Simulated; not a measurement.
CdNi3N, one cell by several methods

```xyz
5
Lattice="3.8483 0.0000 0.0000 0.0000 3.8483 0.0000 0.0000 0.0000 3.8483" Properties=species:S:1:pos:R:3 pbc="T T T"
Cd    0.0000    0.0000    0.0000
Ni    0.0000    1.9242    1.9242
Ni    1.9242    0.0000    1.9242
Ni    1.9242    1.9242    0.0000
N     1.9242    1.9242    1.9242
```

Atom numbers follow the list: Cd1, Ni2, Ni3, Ni4, N5.

The cell is COD entry 1563188, as deposited and not checked against the literature; nothing was relaxed.

Methods: DFT, PBE, PAW with the program's default frozen-core files, scalar-relativistic; DFT, PBE, all-electron LAPW, scalar-relativistic.

For PAW: a Γ-centred 7×7×7 k mesh, Fermi–Dirac smearing of 0.05 eV, cutoff 420 eV, spin-polarised from start moments Ni2 1.5, Ni3 1.5, Ni4 1.5 μB (the moments died away, and the run ended non-magnetic). LAPW targets a basis error of 1 meV/atom. The runs share mesh, smearing and spin set-up. Plane-wave (PAW) pressures include the program's estimate of the Pulay term.

Stress and pressure are positive in compression.

Levels count from the Fermi level.

PAW results:

```
                      quantity     PAW
                pressure (GPa)    1.24
highest filled level at R (eV)  -0.590
  lowest empty level at R (eV)   0.999
highest filled level at M (eV)  -0.159
  lowest empty level at M (eV)   0.096
```

Question: What does full-potential LAPW give for the same quantities?

Answer: 
```
                      quantity    LAPW
                pressure (GPa)    1.18
highest filled level at R (eV)  -0.602
  lowest empty level at R (eV)   1.005
highest filled level at M (eV)  -0.165
  lowest empty level at M (eV)   0.098
```

Timing: of two timed runs behind this (inputs of 5 atoms), the shorter took 32 s of wall time and the longer 69 s, on 2 threads (processor not recorded). The program was a development build.
